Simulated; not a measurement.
## SiO2 under strain

Computed with an electronic-structure code, DFT PBE, scalar-relativistic, plane waves, PAW. Run with 420 eV cutoff, 4×6×6 k-mesh, Gaussian smearing of 0.02 eV, no spin polarisation.

The relaxed crystal:

```
CELL_PARAMETERS angstrom
8.39272 0.00000 0.00000
0.00000 4.44587 2.52689
0.00000 -4.44587 2.52689
ATOMIC_POSITIONS crystal
Si 0.93737 0.66942 0.33963
Si 0.43737 0.33963 0.66942
Si 0.56263 0.66942 0.33963
Si 0.06263 0.33963 0.66942
O 0.00000 0.59753 0.59753
O 0.53948 0.03004 0.46544
O 0.25000 0.26637 0.58352
O 0.46052 0.46544 0.03004
O 0.75000 0.58352 0.26637
O 0.03948 0.46544 0.03004
O 0.50000 0.59753 0.59753
O 0.96052 0.03004 0.46544
```

Deformation: biaxial strain in the a-b plane, with the length and tilt of c and the atoms relaxed, all within the symmetry that the strain leaves. Energies are extrapolated to zero smearing. Gaps are Kohn–Sham gaps over the whole zone.

```csv
strain (%),ΔE (meV/atom),a (Å),b (Å),c (Å),gap (eV)
-2.0,3.4,8.225,5.012,5.128,5.73
-1.0,0.8,8.309,5.063,5.120,5.67
+0.0,0.0,8.393,5.114,5.114,5.62
+1.0,0.8,8.477,5.165,5.114,5.55
+2.0,3.3,8.561,5.216,5.120,5.47
```

Problem. What stiffness (1/V) d²E/dε² at zero strain does a cubic fit over all points give?

Solution. A cubic fit gives (1/V) d²E/dε² = 171 GPa at zero strain (twice the biaxial modulus).

Problem. How does the free axis c answer a small strain?

Solution. Between the innermost points its strain is -0.06 times the applied one.

Problem. How fast does the gap move with strain on either side?

Solution. -57 meV per percent on the compressed side and -64 meV per percent on the stretched side; it is direct at -1.0 %, direct at zero and direct at +1.0 %.

This form isn't the usual stable structure of the compound.

Timing: 10 of the runs behind this (inputs of 12 atoms) needed 15 s to 5.1 min of wall time each (median 2 min), on 2 threads of Arm Neoverse V1. For example: PBE single point, 15 s; PBE cell relaxation (4 runs), 3.3 to 5.1 min each. Launch command: `dft run input.yaml --threads 2 --pin off --max-ram 5120MiB --backend cpu --events-out ev --progress --plain --runs-dir out`. Each time covers all that its run computed. The hosts were shared with other jobs. The program was a development build.
